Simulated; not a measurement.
An 8-atom cell of K3As (P6_3/mmc) from a materials database, relaxed with r2SCAN. K has 4 As at 3.39–3.76 Å and 1 K at 3.46 Å; K has 3 As at 3.34 Å; As has 11 K at 3.34–3.76 Å.

Space group P6_3/mmc (No. 194). a = 5.790 Å, b = 5.790 Å, c = 10.248 Å, α = 90.00°, β = 90.00°, γ = 120.00°
```
atom  site  symmetry       x       y       z
   K    4f       3m.  0.3333  0.6667  0.9190
   K    2b      -6m2  0.0000  0.0000  0.2500
  As    2c      -6m2  0.6667  0.3333  0.7500
```

3 runs of a PAW code on this cell differ in the functional (and in the settings that go with it). Levels are in eV from each run's valence top; v1 is the last filled band, c1 the first empty one.

Run A, mean stress 0.0 GPa (compression positive):
```tsv
point	v2	v1	c1	c2
Γ	-0.08	-0.08	0.52	3.00
M	-0.06	0.00	2.00	2.08
K	-0.29	-0.29	2.13	2.15
```

Run B, mean stress +0.1 GPa (compression positive):
```tsv
point	v2	v1	c1	c2
Γ	-0.06	-0.03	1.27	3.83
M	-0.04	0.00	2.99	3.11
K	-0.30	-0.30	3.13	3.23
```

Run C, mean stress -1.3 GPa (compression positive):
```tsv
point	v2	v1	c1	c2
Γ	-0.09	-0.08	0.04	2.27
M	-0.06	0.00	1.71	1.76
K	-0.31	-0.31	1.87	1.87
```

Task: Match the runs to LDA, r2SCAN, PBE0.

Result: A is r2SCAN, B is PBE0, C is LDA. In order of the gap: LDA 0.04, r2SCAN 0.52, PBE0 1.27 eV.

Spin-unpolarised throughout; all numbers are computed.

The runs are scalar-relativistic, without spin-orbit coupling.

The stress of a hybrid is loosely converged in these runs.

Gaps or overlaps of about a tenth of an eV are at the limit of these meshes: between the points read a gap can be smaller or closed.

The meshes of the hybrids are coarse, so their gaps aren't converged to the digits shown.

Wall-clock times with 8 atoms in the input: LDA single point, 7.6 s on 2 threads; PBE band structure, 15 s on 2 threads; r2SCAN single point, 16 s on 2 threads; PBE relaxation, 17 s on 2 threads; r2SCAN relaxation, 42 s on 2 threads; PBE0 single point, 69 s on one NVIDIA H100 GPU, with 2 threads. They ran on 2 threads of AMD EPYC 7R13 (Zen 3), plus one NVIDIA H100 GPU for one of the runs. The times give a sense of scale, and aren't a controlled comparison. The hosts were shared, and the program was a development build.
